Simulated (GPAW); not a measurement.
# ZrS (Fm-3m) in GPAW: settings compared

Aim: see how the results for ZrS move with the level of theory and the settings. Levels: RPBE, revPBE. Tasks: relaxation of cell and atoms.

All numbers are computed with GPAW 26.7.0; they aren't measurements. Logs are shortened: lines on timing, memory, paths and dates and some standing lists are left out, and cuts for length are marked. The log counts tension as positive stress, the text compression.

**1. Starting point**

The structure is cubic, space group Fm-3m (No. 225). Conventional cell: a = 5.250 Å, b = 5.250 Å, c = 5.250 Å, α = 90.00°, β = 90.00°, γ = 90.00°. Around Zr (site symmetry m-3m) lie 6 S at 2.62 Å. S (site symmetry m-3m) is surrounded by 6 Zr at 2.62 Å.

**2. Relaxation of cell and atoms, RPBE, target pressure 1 GPa, at which the enthalpy is minimised**

run.py reads:

```python
from ase.filters import FrechetCellFilter
from ase.io import read, write
from ase.optimize import BFGS
from ase.units import GPa
from gpaw import GPAW, PW

atoms = read('POSCAR')

calc = GPAW(mode=PW(600),
            xc='RPBE',
            kpts={'size': (9, 9, 9), 'gamma': True},
            occupations={'name': 'fermi-dirac', 'width': 0.05},
            nbands=19,
            convergence={'density': 1e-05, 'forces': 0.0001},
            maxiter=150,
            txt='gpaw.txt')
atoms.calc = calc
opt = BFGS(FrechetCellFilter(atoms, scalar_pressure=1 * GPa), trajectory='relax.traj', logfile='-')
done = opt.run(fmax=0.05, steps=60)
calc.write('gs.gpw')
write('result.traj', atoms)
print('Converged:', done)
print('Cell:', atoms.cell.cellpar().round(4))
print('Volume:', round(atoms.get_volume(), 4))
print(atoms.get_scaled_positions().round(5))
```

POSCAR reads:

```
ZrS
1.0
    0.0000000000      2.6250000000      2.6250000000
    2.6250000000      0.0000000000      2.6250000000
    2.6250000000      2.6250000000      0.0000000000
Zr S
1 1
Direct
    0.0000000000      0.0000000000      0.0000000000
    0.5000000000      0.5000000000      0.5000000000
```

Potentials or basis: the program's PAW data sets (release 1.2.1) made for this functional, pw.

The run is started by

```console
$ OMP_NUM_THREADS=1 python run.py
```

gpaw.txt:

```text
__  _  _
 | _ |_)|_||  |
 |__||  | ||/\| - 26.7.0

Input parameters:
  mode=PW(ecut=600.0),
  convergence={'density': 1e-05, 'forces': 0.0001},
  kpts=MonkhorstPack(size=(9, 9, 9), gamma=True),
  maxiter=150,
  nbands=19,
  occupations=Occupations(name='fermi-dirac', width=0.05),
  xc=XC(name='RPBE')

Diagonalizing LCAO Hamiltonian
Converting LCAO to pw mode

               S

       Zr

Atoms  # Å, Bohr magnetons
|   | symbol |        x |        y |        z |    initial magnetic moments |
|---|--------|----------|----------|----------|-----------------------------|
| 0 |     Zr | 0.000000 | 0.000000 | 0.000000 | ( 0.0000,  0.0000,  0.0000) |
| 1 |      S | 2.625000 | 2.625000 | 2.625000 | ( 0.0000,  0.0000,  0.0000) |

Unit cell  # Å
| periodic |        x |        y |        z |  lengths |    angles |
|----------|----------|----------|----------|----------|-----------|
|      yes | 0.000000 | 2.625000 | 2.625000 | 3.712311 | 60.000000 |
|      yes | 2.625000 | 0.000000 | 2.625000 | 3.712311 | 60.000000 |
|      yes | 2.625000 | 2.625000 | 0.000000 | 3.712311 | 60.000000 |

Number of symmetries: 48
Symmetry operations  # r_c * U_cc + t_c -> r_c
|    | kind |            matrix            |
|----|------|------------------------------|
|  0 |  σ   |  1, 0, 0,  1, 0,-1,  1,-1, 0 |
|  1 |  C2  |  1, 0, 0,  1,-1, 0,  1, 0,-1 |
|  2 |  E   |  1, 0, 0,  0, 1, 0,  0, 0, 1 |
|  3 |  σ   |  1, 0, 0,  0, 0, 1,  0, 1, 0 |
|  4 |  C4  |  1, 0,-1,  1, 0, 0,  1,-1, 0 |
|  5 |  S6  |  1, 0,-1,  1,-1, 0,  1, 0, 0 |
|  6 |  σ   |  1, 0,-1,  0, 1,-1,  0, 0,-1 |
|  7 |  C3  |  1, 0,-1,  0, 0,-1,  0, 1,-1 |
|  8 |  S6  |  1,-1, 0,  1, 0, 0,  1, 0,-1 |
|  9 |  C4  |  1,-1, 0,  1, 0,-1,  1, 0, 0 |
| 10 |  C3  |  1,-1, 0,  0,-1, 1,  0,-1, 0 |
| 11 |  σ   |  1,-1, 0,  0,-1, 0,  0,-1, 1 |
| 12 |  σ   |  0, 1, 0,  1, 0, 0,  0, 0, 1 |
| 13 |  C4  |  0, 1, 0,  0, 1,-1, -1, 1, 0 |
| 14 |  C3  |  0, 1, 0,  0, 0, 1,  1, 0, 0 |
| 15 |  S6  |  0, 1, 0, -1, 1, 0,  0, 1,-1 |
| 16 |  C2  |  0, 1,-1,  1, 0,-1,  0, 0,-1 |
| 17 |  σ   |  0, 1,-1,  0, 1, 0, -1, 1, 0 |
| 18 |  S4  |  0, 1,-1,  0, 0,-1,  1, 0,-1 |
| 19 |  C4  |  0, 1,-1, -1, 1, 0,  0, 1, 0 |
| 20 |  C3  |  0, 0, 1,  1, 0, 0,  0, 1, 0 |
| 21 |  σ   |  0, 0, 1,  0, 1, 0,  1, 0, 0 |
[... 212 lines left out ...]
No gap
No difference between direct/indirect transitions

Stress tensor  # eV/Ang^3
|         x |         y |         z |
|-----------|-----------|-----------|
| -0.002037 |  0.000000 |  0.000000 |
|  0.000000 | -0.002037 |  0.000000 |
|  0.000000 |  0.000000 | -0.002037 |

Forces  # eV/Ang
|       x |        y |       z |
|---------|----------|---------|
| 0.00000 |  0.00000 | 0.00000 |  # Zr   0
| 0.00000 | -0.00000 | 0.00000 |  # S    1

Interpolating wave functions to new cell

               S

       Zr

Atoms  # Å, Bohr magnetons
|   | symbol |        x |        y |        z |    initial magnetic moments |
|---|--------|----------|----------|----------|-----------------------------|
| 0 |     Zr | 0.000000 | 0.000000 | 0.000000 | ( 0.0000,  0.0000,  0.0000) |
| 1 |      S | 2.623575 | 2.623575 | 2.623575 | ( 0.0000,  0.0000,  0.0000) |

Unit cell  # Å
| periodic |         x |         y |        z |  lengths |    angles |
|----------|-----------|-----------|----------|----------|-----------|
|      yes | -0.000000 |  2.623575 | 2.623575 | 3.710295 | 60.000000 |
|      yes |  2.623575 | -0.000000 | 2.623575 | 3.710295 | 60.000000 |
|      yes |  2.623575 |  2.623575 | 0.000000 | 3.710295 | 60.000000 |

Number of symmetries: 48
Symmetry operations  # r_c * U_cc + t_c -> r_c
|    | kind |            matrix            |
|----|------|------------------------------|
|  0 |  σ   |  1, 0, 0,  1, 0,-1,  1,-1, 0 |
|  1 |  C2  |  1, 0, 0,  1,-1, 0,  1, 0,-1 |
|  2 |  E   |  1, 0, 0,  0, 1, 0,  0, 0, 1 |
|  3 |  σ   |  1, 0, 0,  0, 0, 1,  0, 1, 0 |
|  4 |  C4  |  1, 0,-1,  1, 0, 0,  1,-1, 0 |
|  5 |  S6  |  1, 0,-1,  1,-1, 0,  1, 0, 0 |
|  6 |  σ   |  1, 0,-1,  0, 1,-1,  0, 0,-1 |
|  7 |  C3  |  1, 0,-1,  0, 0,-1,  0, 1,-1 |
|  8 |  S6  |  1,-1, 0,  1, 0, 0,  1, 0,-1 |
|  9 |  C4  |  1,-1, 0,  1, 0,-1,  1, 0, 0 |
| 10 |  C3  |  1,-1, 0,  0,-1, 1,  0,-1, 0 |
| 11 |  σ   |  1,-1, 0,  0,-1, 0,  0,-1, 1 |
| 12 |  σ   |  0, 1, 0,  1, 0, 0,  0, 0, 1 |
| 13 |  C4  |  0, 1, 0,  0, 1,-1, -1, 1, 0 |
| 14 |  C3  |  0, 1, 0,  0, 0, 1,  1, 0, 0 |
| 15 |  S6  |  0, 1, 0, -1, 1, 0,  0, 1,-1 |
| 16 |  C2  |  0, 1,-1,  1, 0,-1,  0, 0,-1 |
| 17 |  σ   |  0, 1,-1,  0, 1, 0, -1, 1, 0 |
| 18 |  S4  |  0, 1,-1,  0, 0,-1,  1, 0,-1 |
| 19 |  C4  |  0, 1,-1, -1, 1, 0,  0, 1, 0 |
| 20 |  C3  |  0, 0, 1,  1, 0, 0,  0, 1, 0 |
| 21 |  σ   |  0, 0, 1,  0, 1, 0,  1, 0, 0 |
[... 209 lines left out ...]
No gap
No difference between direct/indirect transitions

Stress tensor  # eV/Ang^3
|         x |         y |         z |
|-----------|-----------|-----------|
| -0.003345 |  0.000000 | -0.000000 |
|  0.000000 | -0.003345 | -0.000000 |
| -0.000000 | -0.000000 | -0.003345 |

Forces  # eV/Ang
|        x |       y |        z |
|----------|---------|----------|
| -0.00000 | 0.00000 | -0.00000 |  # Zr   0
|  0.00000 | 0.00000 | -0.00000 |  # S    1

Interpolating wave functions to new cell

               S

       Zr

Atoms  # Å, Bohr magnetons
|   | symbol |         x |        y |        z |    initial magnetic moments |
|---|--------|-----------|----------|----------|-----------------------------|
| 0 |     Zr | -0.000000 | 0.000000 | 0.000000 | ( 0.0000,  0.0000,  0.0000) |
| 1 |      S |  2.620436 | 2.620436 | 2.620436 | ( 0.0000,  0.0000,  0.0000) |

Unit cell  # Å
| periodic |         x |         y |        z |  lengths |    angles |
|----------|-----------|-----------|----------|----------|-----------|
|      yes | -0.000000 |  2.620436 | 2.620436 | 3.705856 | 60.000000 |
|      yes |  2.620436 | -0.000000 | 2.620436 | 3.705856 | 60.000000 |
|      yes |  2.620436 |  2.620436 | 0.000000 | 3.705856 | 60.000000 |

Number of symmetries: 48
Symmetry operations  # r_c * U_cc + t_c -> r_c
|    | kind |            matrix            |
|----|------|------------------------------|
|  0 |  σ   |  1, 0, 0,  1, 0,-1,  1,-1, 0 |
|  1 |  C2  |  1, 0, 0,  1,-1, 0,  1, 0,-1 |
|  2 |  E   |  1, 0, 0,  0, 1, 0,  0, 0, 1 |
|  3 |  σ   |  1, 0, 0,  0, 0, 1,  0, 1, 0 |
|  4 |  C4  |  1, 0,-1,  1, 0, 0,  1,-1, 0 |
|  5 |  S6  |  1, 0,-1,  1,-1, 0,  1, 0, 0 |
|  6 |  σ   |  1, 0,-1,  0, 1,-1,  0, 0,-1 |
|  7 |  C3  |  1, 0,-1,  0, 0,-1,  0, 1,-1 |
|  8 |  S6  |  1,-1, 0,  1, 0, 0,  1, 0,-1 |
|  9 |  C4  |  1,-1, 0,  1, 0,-1,  1, 0, 0 |
| 10 |  C3  |  1,-1, 0,  0,-1, 1,  0,-1, 0 |
| 11 |  σ   |  1,-1, 0,  0,-1, 0,  0,-1, 1 |
| 12 |  σ   |  0, 1, 0,  1, 0, 0,  0, 0, 1 |
| 13 |  C4  |  0, 1, 0,  0, 1,-1, -1, 1, 0 |
| 14 |  C3  |  0, 1, 0,  0, 0, 1,  1, 0, 0 |
| 15 |  S6  |  0, 1, 0, -1, 1, 0,  0, 1,-1 |
| 16 |  C2  |  0, 1,-1,  1, 0,-1,  0, 0,-1 |
| 17 |  σ   |  0, 1,-1,  0, 1, 0, -1, 1, 0 |
| 18 |  S4  |  0, 1,-1,  0, 0,-1,  1, 0,-1 |
| 19 |  C4  |  0, 1,-1, -1, 1, 0,  0, 1, 0 |
| 20 |  C3  |  0, 0, 1,  1, 0, 0,  0, 1, 0 |
| 21 |  σ   |  0, 0, 1,  0, 1, 0,  1, 0, 0 |
[... 152 lines left out ...]
convergence criteria:
- Maximum integral of absolute [dens]ity change: 1e-05 electrons / valence electron
- Maximum change in the atomic [forces] across last 2 cycles: 0.0001 eV/Ang OR
Maximum error relative to the maximum force is below inf
- Maximum [total energy] change in last 3 cyles: 0.0005 eV / valence electron
- Maximum integral of absolute [eigenst]ate change: 4e-08 eV^2 / valence electron
maximum number of iterations: 150

SCF iterations
|iter     | |      energy | eigst |  dens |force |
|---------|-|-------------|-------|-------|------|
|iter:   1| |  -13.451777 | -2.65 |       |      |
|iter:   2| |  -13.451684 | -4.65 | -2.63 |      |
|iter:   3| |  -13.451198c| -4.55 | -2.67 |      |
|iter:   4| |  -13.451200c| -5.95 | -3.55 |      |
|iter:   5| |  -13.451205c| -6.37 | -3.91 |      |
|iter:   6| |  -13.451205c| -7.49c| -4.83 |      |
|iter:   7| |  -13.451205c| -8.17c| -5.34c|      |
|iter:   8| |  -13.451205c| -8.94c| -5.72c|-24.08c|

Converged in 8 steps
Energy contributions relative to reference atoms: (reference = -108762.196817)

Energy contributions:
  Kinetic:           9.478384
  Coulomb:          -9.331690
  Zero:              0.383694
  External:          0.000000
  Xc:              -13.975679
  Entropy:          -0.011829
  Spinorbit:         0.000000
  ----------------------------
  Free energy:     -13.457119
  Extrapolated:    -13.451205

dipole moment: (-19.097085, -19.097085, -19.097085)  # |e|*Ang
[... 22 lines left out ...]
No gap
No difference between direct/indirect transitions

Stress tensor  # eV/Ang^3
|         x |         y |         z |
|-----------|-----------|-----------|
| -0.006255 | -0.000000 | -0.000000 |
| -0.000000 | -0.006255 |  0.000000 |
| -0.000000 |  0.000000 | -0.006255 |

Forces  # eV/Ang
|       x |        y |        z |
|---------|----------|----------|
| 0.00000 | -0.00000 | -0.00000 |  # Zr   0
| 0.00000 | -0.00000 | -0.00000 |  # S    1

# Writing to gs.gpw (mode='')
```

It took 36 s on 1 thread of Arm Neoverse V2, shared host; peak memory 0.19 GiB.

Results:

```yaml
Free_energy: -13.4571 eV
Relaxed_volume: 17.99 Å³/atom
Relaxed_cell: a = 3.706 Å, b = 3.706 Å, c = 3.706 Å, α = 60.00°, β = 60.00°, γ = 60.00°
Space_group_after_relaxing_to_0.05_Å: Fm-3m (No. 225)
Energy_change_on_relaxing_the_enthalpy_is_what_falls: +0.4 meV/atom
Ionic_steps: 3
Pressure_after_relaxing: 1.0 GPa
Band_gap_on_the_k_mesh: none (metal or under the smearing width)
```

Step by step:
```
step  energy change (eV)  largest force (eV/Å)  pressure (GPa)  volume (Å³)
   1              0.0000                0.0000            0.33        36.18
   2              0.0002                0.0000            0.54        36.12
   3              0.0009                0.0000            1.00        35.99
```

Final structure:
```cif
data_structure
_symmetry_space_group_name_H-M 'P 1'
_symmetry_Int_Tables_number 1
_cell_length_a 3.7059
_cell_length_b 3.7059
_cell_length_c 3.7059
_cell_angle_alpha 60.000
_cell_angle_beta 60.000
_cell_angle_gamma 60.000
_cell_volume 35.99
loop_
_atom_site_label
_atom_site_type_symbol
_atom_site_fract_x
_atom_site_fract_y
_atom_site_fract_z
_atom_site_occupancy
Zr1 Zr 0.00000 0.00000 0.00000 1
S1 S 0.50000 0.50000 0.50000 1
```

Caveat: the real-space grid changes only in steps as the cell moves.

**3. Relaxation of cell and atoms, revPBE**

run.py reads:

```python
from ase import Atoms
from ase.filters import FrechetCellFilter
from ase.io import write
from ase.optimize import BFGS
from gpaw import GPAW, PW

atoms = Atoms(['Zr', 'S'],
              cell=[[0.0, 2.625, 2.625],
                    [2.625, 0.0, 2.625],
                    [2.625, 2.625, 0.0]],
              scaled_positions=[[0.0, 0.0, 0.0],
                                [0.5, 0.5, 0.5]],
              pbc=True)

calc = GPAW(mode=PW(600),
            xc='revPBE',
            kpts={'size': (9, 9, 9), 'gamma': True},
            occupations={'name': 'fermi-dirac', 'width': 0.05},
            nbands=19,
            convergence={'density': 1e-05, 'forces': 0.0001},
            maxiter=150,
            txt='gpaw.txt')
atoms.calc = calc
opt = BFGS(FrechetCellFilter(atoms), trajectory='relax.traj', logfile='-')
done = opt.run(fmax=0.02, steps=60)
calc.write('gs.gpw')
write('result.traj', atoms)
print('Converged:', done)
print('Cell:', atoms.cell.cellpar().round(4))
print('Volume:', round(atoms.get_volume(), 4))
print(atoms.get_scaled_positions().round(5))
```

Potentials or basis: the program's PAW data sets (release 1.2.1) made for this functional, pw.

The run is started by

```console
$ OMP_NUM_THREADS=1 python run.py
```

Wall time 35 s (1 thread of Arm Neoverse V2, shared host); peak memory 0.18 GiB.

Results (log left out):

```yaml
Free_energy: -13.5971 eV
Relaxed_volume: 18.03 Å³/atom
Relaxed_cell: a = 3.708 Å, b = 3.708 Å, c = 3.708 Å, α = 60.00°, β = 60.00°, γ = 60.00°
Space_group_after_relaxing_to_0.05_Å: Fm-3m (No. 225)
Energy_gained_by_relaxing: 0.0 meV/atom
Ionic_steps: 3
Pressure_after_relaxing: 0.0 GPa
Band_gap_on_the_k_mesh: none (metal or under the smearing width)
```

Final structure:
```
Zr S
1.0
     0.00000    2.62230    2.62230
     2.62230    0.00000    2.62230
     2.62230    2.62230    0.00000
Zr S
1 1
Direct
  0.00000 0.00000 0.00000
  0.50000 0.50000 0.50000
```

Levels at points of the mesh, in eV from the Fermi level:
| k point | band 5 | band 6 | band 7 | band 8 | band 9 | band 10 | band 11 | band 12 | band 13 | band 14 |
| --- | --- | --- | --- | --- | --- | --- | --- | --- | --- | --- |
| (0.00, 0.00, 0.00) | -15.85 | -3.53 | -3.53 | -3.53 | -1.30 | -1.30 | -1.30 | -0.62 | -0.62 | 1.96 |

Caveat: the real-space grid changes only in steps as the cell moves.
